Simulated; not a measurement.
ZrS under pressure

Theory: DFT r2SCAN, scalar-relativistic, plane waves, PAW. Run with 500 eV cutoff, 14×14×14 k-mesh, Gaussian smearing of 0.10 eV, no spin polarisation.

The relaxed crystal:

```
Zr S
1.0
     0.00000    2.61246    2.61246
     2.61246    0.00000    2.61246
     2.61246    2.61246    0.00000
Zr S
1 1
Direct
  0.00000 0.00000 0.00000
  0.50000 0.50000 0.50000
```

Cell and atoms are relaxed at each pressure within the symmetry of the start, at zero temperature, so transitions that lower the symmetry aren't seen. The k-mesh given is that at zero pressure and may differ at others. a, b and c are the lengths of the cell vectors above.

```
P (GPa) V (Å³/atom) V/V0  a (Å) b (Å) c (Å)
     -3        18.23  1.023  3.722  3.722  3.722
      0        17.83  1.000  3.695  3.695  3.695
      3        17.47  0.980  3.669  3.669  3.669
      8        16.94  0.950  3.632  3.632  3.632
     15        16.32  0.915  3.587  3.587  3.587
     30        15.30  0.858  3.510  3.510  3.510
     60        13.89  0.779  3.399  3.399  3.399
```

Task: What bulk modulus and pressure derivative fit these points?

Result: A third-order Birch–Murnaghan fit gives B0 = 141 GPa and B0' = 4.3.

Timing: 7 of the runs behind this (inputs of 2 atoms) took 22 to 36 s of wall time each (median 24 s), on one thread of Arm Neoverse V2 (where recorded). Among them: r2SCAN cell relaxation, 30 s. Some hosts were shared with other jobs. The program was a development build.
